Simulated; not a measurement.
## Calculated 17O NMR of the central transition for CaH2I2O7

Cell: an entry of the Crystallography Open Database (COD), ions relaxed with PBE at fixed cell.

```cif
data_CaH2I2O7
_symmetry_space_group_name_H-M 'P2_1/c'
_symmetry_Int_Tables_number 14
_cell_length_a 8.5055
_cell_length_b 10.0221
_cell_length_c 7.5052
_cell_angle_alpha 90.000
_cell_angle_beta 95.310
_cell_angle_gamma 90.000
loop_
_atom_site_label
_atom_site_type_symbol
_atom_site_symmetry_multiplicity
_atom_site_Wyckoff_symbol
_atom_site_fract_x
_atom_site_fract_y
_atom_site_fract_z
Ca Ca 4 e 0.7866 0.5085 0.3368
H5 H 4 e 0.6246 0.4977 0.6723
H9 H 4 e 0.7824 0.5804 0.7197
I13 I 4 e 0.9740 0.1874 0.4562
I17 I 4 e 0.4860 0.6853 0.0533
O21 O 4 e 0.9778 0.3585 0.5466
O25 O 4 e 0.1743 0.1727 0.3935
O29 O 4 e 0.9977 0.0952 0.6705
O33 O 4 e 0.6532 0.3117 0.3855
O37 O 4 e 0.6625 0.4404 0.0228
O41 O 4 e 0.5360 0.6214 0.2821
O45 O 4 e 0.6942 0.5665 0.6274
```

One atom of each set is listed.

All values are calculated (DFT, PBE, plane waves and PAW, scalar-relativistic, 420 eV cutoff, Γ-centred 3×2×3 k-points, Fermi–Dirac smearing 0.02 eV), not measured.

17O has I = 5/2 and Q = -25.58 mb (Pyykkö 2018); at 23.5 T its Larmor frequency is ν₀ = 135.7 MHz. Only the quadrupole interaction is simulated: positions count from each site's isotropic chemical shift, and J coupling is left out, as are shift anisotropy and dipolar coupling, which fast spinning averages.

(1) Give C_Q, η, the quadrupolar product P_Q = |C_Q|(1 + η²/3)^½, the second-order isotropic shift and the breadth of the pattern (fast magic-angle spinning) for each O site.

Answers

(1) 

```json
{"site": "O21", "first shell": "1 I at 1.84 Å; also 2 Ca at 2.50–2.63 Å", "C_Q (MHz)": "-8.84", "η": "0.05", "P_Q (MHz)": "8.84", "δ_QIS (ppm)": "-25.5", "breadth (kHz)": "7.52"}
{"site": "O25", "first shell": "1 I at 1.82 Å; also 1 Ca at 2.43 Å", "C_Q (MHz)": "-8.95", "η": "0.08", "P_Q (MHz)": "8.96", "δ_QIS (ppm)": "-26.2", "breadth (kHz)": "7.81"}
{"site": "O29", "first shell": "1 I at 1.85 Å; also 1 H at 1.98 Å, 1 Ca at 2.51 Å", "C_Q (MHz)": "-8.48", "η": "0.18", "P_Q (MHz)": "8.53", "δ_QIS (ppm)": "-23.7", "breadth (kHz)": "7.23"}
{"site": "O33", "first shell": "1 I at 1.82 Å; also 1 Ca at 2.32 Å", "C_Q (MHz)": "-8.78", "η": "0.12", "P_Q (MHz)": "8.80", "δ_QIS (ppm)": "-25.3", "breadth (kHz)": "7.61"}
{"site": "O37", "first shell": "1 I at 1.84 Å; also 1 Ca at 2.58 Å", "C_Q (MHz)": "-8.45", "η": "0.13", "P_Q (MHz)": "8.48", "δ_QIS (ppm)": "-23.4", "breadth (kHz)": "7.07"}
{"site": "O41", "first shell": "1 I at 1.84 Å; also 1 H at 1.87 Å, 1 Ca at 2.42 Å", "C_Q (MHz)": "-8.33", "η": "0.07", "P_Q (MHz)": "8.34", "δ_QIS (ppm)": "-22.7", "breadth (kHz)": "6.73"}
{"site": "O45", "first shell": "2 H at 0.98–0.99 Å, angle 108°; also 1 Ca at 2.46 Å", "C_Q (MHz)": "7.86", "η": "0.90", "P_Q (MHz)": "8.85", "δ_QIS (ppm)": "-25.5", "breadth (kHz)": "7.74"}
```

δ_QIS = −(ν_Q²/30ν₀²)[I(I+1) − 3/4](1 + η²/3) × 10⁶ ppm with ν_Q = 3|C_Q|/[2I(2I−1)]; it falls as 1/B₀² in ppm, and the breadth as 1/B₀ in kHz.

At O21, O25, O29, O33, O37 and O41 V_zz points along its bond to I (within 5°) in each case.

Without spin–orbit coupling the gradients at and beside I can be off by some per cent, at some sites by more. The entry's hydrogen positions were far off; the other atoms hardly move on relaxation.

The relaxation (9 steps) took 5.3 min of wall time (21 min of CPU time) and 3.4 GiB at its peak, on 4 threads of Arm Neoverse V1 (aarch64; 8 cores open to the job, memory cap 8.0 GiB, no GPU), a shared host with a load of 0.5 a core.
